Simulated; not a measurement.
# Te2Pt: energy over volume and cell shape, part 4 of 4

How does the energy of Te2Pt (P-3m1, No. 164; 3 atoms in the cell) change over two coordinates at once? A grid of runs gives the map.

DFT PBEsol, scalar-relativistic, plane waves, PAW. Earlier steps stand in the parts before.

### 12 Grid point (22.32 Å³, 1.433)

The COD entry's cell or inner coordinates are ideal or old and differ from later refinements, so a difference from it is no clean test against experiment.

The input, input.yaml:

```yaml
crystal:
  lattice:
    - [3.7785322511, 0.0, 0.0]
    - [-1.8892661255, 3.2723049185, 0.0]
    - [0.0, 0.0, 5.415014569]
  atoms:
    - { symbol: Te, position: [0.3333333333, 0.6666666667, 0.2620275194] }
    - { symbol: Te, position: [0.6666666667, 0.3333333333, 0.7379724806] }
    - { symbol: Pt, position: [0.0, 0.0, 0.0] }
basis:
  ecutwfc: 420
kpoints:
  mp_grid: { grid: [12, 12, 8] }
hamiltonian:
  xc: pbesol
  pseudopotentials: { kind: paw, paw: { folder: soft_1 } }
scf:
  occupations: { method: gaussian, width: 0.15 }
output:
  forces: true
  stress: true
  eigenvalues: true
```

Run with:

```bash
> dft run input.yaml --threads 1 --pin off --max-ram 2048MiB --backend cpu --events-out ev --progress --plain --runs-dir out
```

Standard output, cut to the lines that bear on the results:

```text
Warning: <dir> the record states the generating functional pbe (its physics header spells it `PBE`), which answers neither for hamiltonian.xc's functional nor for the pbesol family's — results may be inconsistent (PPs are generated against a specific XC)
[...]
Warning: RAYON_NUM_THREADS=1 ignored (pool sized by the plan → 1); use --threads N
[...]
Pseudopotentials: kind: paw
Pseudopotential: Te, paw, valence charge 16, recommended cutoff 420 eV (normal), <dir>
Pseudopotential: Pt, paw, valence charge 18, recommended cutoff 420 eV (normal), <dir>
Functional definition: PBEsol
[...]
SCF converged after 9 iterations
Free energy (F): -26189.393922 eV
[...]
E sigma→0 (E₀):  -26189.385760 eV
Entropy (-TS):   -0.016325 eV (-5.442 meV/atom)
Fermi energy:    15.564138 eV
[...]
--- Forces (eV/Å), atoms counted from 1 ---
  atom   1  Te    -0.00000000    -0.00000000     0.90791059
  atom   2  Te     0.00000000     0.00000000    -0.90791059
  atom   3  Pt     0.00000000     0.00000000     0.00000000
[...]
--- Stress (GPa, compression-positive) ---
       18.170574       0.000000      -0.000000
        0.000000      18.170574      -0.000000
       -0.000000      -0.000000       7.335884
  P = ⅓ Tr σ = 14.5590 GPa (145.590 kbar)
--- Band table (eV; the first three rows and the last of 131) ---
[...]
```

It took 4.4 s on 1 thread of AMD EPYC 9R45 (Zen 5), shared host; peak memory 0.52 GiB.

That is 143 meV/atom from the zero.

### 13 The run at (26.20 Å³, 1.433)

input.yaml, as its differences from that of step 12:

```diff
@@ -2,5 +2,5 @@
   lattice:
-    - [3.7785322511, 0.0, 0.0]
-    - [-1.8892661255, 3.2723049185, 0.0]
-    - [0.0, 0.0, 5.415014569]
+    - [3.9860108156, 0.0, 0.0]
+    - [-1.9930054078, 3.4519866261, 0.0]
+    - [0.0, 0.0, 5.7123520999]
   atoms:
```

Run with:

```bash
> dft run input.yaml --threads 1 --pin off --max-ram 2048MiB --backend cpu --events-out ev --progress --plain --runs-dir out
```

Standard output, cut to the lines that bear on the results:

```text
[...]
SCF converged after 8 iterations
Free energy (F): -26189.629044 eV
[...]
E sigma→0 (E₀):  -26189.620272 eV
Entropy (-TS):   -0.017543 eV (-5.848 meV/atom)
Fermi energy:    12.234631 eV
[...]
--- Forces (eV/Å), atoms counted from 1 ---
  atom   1  Te    -0.00000000     0.00000000    -0.89673976
  atom   2  Te     0.00000000    -0.00000000     0.89673976
  atom   3  Pt     0.00000000     0.00000000     0.00000000
[...]
--- Stress (GPa, compression-positive) ---
       -3.466547       0.000000      -0.000000
        0.000000      -3.466547      -0.000000
       -0.000000      -0.000000      -8.317332
  P = ⅓ Tr σ = -5.0835 GPa (-50.835 kbar)
--- Band table (eV; the first three rows and the last of 131) ---
[...]
```

Run time: 4.8 s. Hardware: 1 thread of AMD EPYC 9R45 (Zen 5), shared host; peak memory 0.55 GiB.

Energy on the map's scale: 65 meV/atom.

### 14 The run at (26.20 Å³, 1.270)

input.yaml, as its differences from that of step 13:

```diff
@@ -2,5 +2,5 @@
   lattice:
-    - [3.9860108156, 0.0, 0.0]
-    - [-1.9930054078, 3.4519866261, 0.0]
-    - [0.0, 0.0, 5.7123520999]
+    - [4.1494982515, 0.0, 0.0]
+    - [-2.0747491257, 3.5935708988, 0.0]
+    - [0.0, 0.0, 5.2710937741]
   atoms:
@@ -22 +22,5 @@
   eigenvalues: true
+  write_density: true
+  write_potential: true
+  elf: true
+  volumetric_format: npy
```

Run with:

```bash
> dft run input.yaml --threads 1 --pin off --max-ram 2048MiB --backend cpu --events-out ev --progress --plain --runs-dir out
```

Standard output, cut to the lines that bear on the results:

```text
[...]
SCF converged after 9 iterations
Free energy (F): -26189.687116 eV
[...]
E sigma→0 (E₀):  -26189.679153 eV
Entropy (-TS):   -0.015925 eV (-5.308 meV/atom)
Fermi energy:    12.220035 eV
[...]
--- Forces (eV/Å), atoms counted from 1 ---
  atom   1  Te    -0.00000000    -0.00000000    -0.62317164
  atom   2  Te     0.00000000     0.00000000     0.62317164
  atom   3  Pt     0.00000000     0.00000000     0.00000000
[...]
--- Stress (GPa, compression-positive) ---
       -7.581051      -0.000000      -0.000000
       -0.000000      -7.581051       0.000000
       -0.000000      -0.000000      -5.588359
  P = ⅓ Tr σ = -6.9168 GPa (-69.168 kbar)
--- Band table (eV; the first three rows and the last of 131) ---
[...]
```

It took 7 s on 1 thread of AMD EPYC 9R45 (Zen 5), shared host; peak memory 0.54 GiB.

On the map this point reads 45 meV/atom.

### 15 Energy over the grid

49 points were computed. Energies in meV/atom, from the relaxed crystal:

```tsv
c/a of the conventional cell ↓, volume per atom (Å³) →	21.35	22.32	23.29	24.26	25.23	26.20	27.17
1.433	256	143	76	45	44	65	104
1.377	213	107	46	20	23	48	91
1.322	178	80	25	5	13	42	88
1.270	153	62	14	0	12	45	95
1.220	138	55	14	5	22	59	112
1.172	134	59	24	21	42	83	138
1.126	140	73	44	46	71	115	174
```

On the same grid, largest force on an atom (eV/Å):

| c/a of the conventional cell ↓, volume per atom (Å³) → | 21.35 | 22.32 | 23.29 | 24.26 | 25.23 | 26.20 | 27.17 |
| --- | --- | --- | --- | --- | --- | --- | --- |
| 1.433 | 1.61 | 0.91 | 0.32 | 0.16 | 0.56 | 0.90 | 1.17 |
| 1.377 | 1.60 | 0.93 | 0.37 | 0.10 | 0.48 | 0.80 | 1.06 |
| 1.322 | 1.57 | 0.93 | 0.40 | 0.04 | 0.40 | 0.71 | 0.96 |
| 1.270 | 1.52 | 0.92 | 0.42 | 0.00 | 0.34 | 0.62 | 0.86 |
| 1.220 | 1.44 | 0.88 | 0.42 | 0.03 | 0.29 | 0.55 | 0.77 |
| 1.172 | 1.35 | 0.83 | 0.41 | 0.05 | 0.25 | 0.49 | 0.70 |
| 1.126 | 1.26 | 0.78 | 0.39 | 0.06 | 0.22 | 0.44 | 0.63 |

On the same grid, pressure (GPa):

```tsv
c/a of the conventional cell ↓, volume per atom (Å³) →	21.35	22.32	23.29	24.26	25.23	26.20	27.17
1.433	23.1	14.6	7.8	2.5	−1.7	−5.1	−7.7
1.377	21.8	13.5	6.9	1.7	−2.4	−5.7	−8.2
1.322	20.5	12.4	5.9	0.9	−3.2	−6.3	−8.8
1.270	19.1	11.2	4.9	0.0	−3.9	−6.9	−9.3
1.220	17.7	10.0	3.9	−0.8	−4.6	−7.5	−9.8
1.172	16.3	8.8	3.0	−1.6	−5.2	−8.1	−10.2
1.126	14.9	7.7	2.0	−2.4	−5.9	−8.6	−10.6
```

### 16 Summary of results

This closing draws on all 4 parts. Changes of volume or cell count from the first structure of part 1.

```
                       quantity                                                                             value
                   relaxed cell        a = 4.044 Å, b = 4.044 Å, c = 5.138 Å, α = 90.00°, β = 90.00°, γ = 120.00°
           space group (0.01 Å)                                                                   P-3m1 (No. 164)
                         volume                                                                     24.26 Å³/atom
                   lowest point                                                     (24.26 Å³, 1.270), 0 meV/atom
         highest computed point                                  (21.35 Å³, 1.433), 256 meV/atom above the lowest
largest force on an atom (eV/Å)  0.00 at (24.26 Å³, 1.270) to 1.61 at (21.35 Å³, 1.433); 0.00 at the lowest point
                 pressure (GPa)  −10.6 at (27.17 Å³, 1.126) to 23.1 at (21.35 Å³, 1.433); 0.0 at the lowest point
            time for all points                                                  4.2 min on 1 thread, shared host
```

The volume hardly moved (-0.1 %). The shape changed too: the edges of the input's cell moved by +0.7, +0.7, -1.4 %. A measured lattice constant a of Te2Pt is 4.025 Å (quoted in “New three-dimensional dispersion in the type-II Dirac semimetals PtTe2 and PdTe2 revealed through Angle Resolved Photoemission Spectroscopy”, 2024, arxiv:2312.15371); the calculated 4.044 Å misses it by +0.5 %. 2 values of this kind are on record in papers (4.025 to 4.0257 Å); this one was drawn at random among those near their median. A measured lattice constant c of Te2Pt is 5.2235 Å (“Transport properties of semimetallic transition metal dichalcogenides”, 2018, arxiv:1807.08227); the calculated 5.138 Å misses it by -1.6 %. 2 values of this kind are on record in papers (5.2235 to 5.224 Å); this one was drawn at random among those near their median. That is the cell relaxed with PBEsol, without thermal expansion or zero-point motion. The lowest computed point is at (24.26 Å³, 1.270), which is the relaxed crystal itself. The grid shows no other well, apart from its symmetry copies. The highest computed point, (21.35 Å³, 1.433), lies 256 meV/atom above the lowest. Round the minimum the valley is somewhat tilted: raising volume per atom shifts the best value of c/a of the conventional cell upwards (coupling k₁₂/√(k₁₁k₂₂) about −0.3). With the other coordinates free, the energies away from the reference would be the same or lower. The runs treat Pt, Te without spin-orbit coupling.
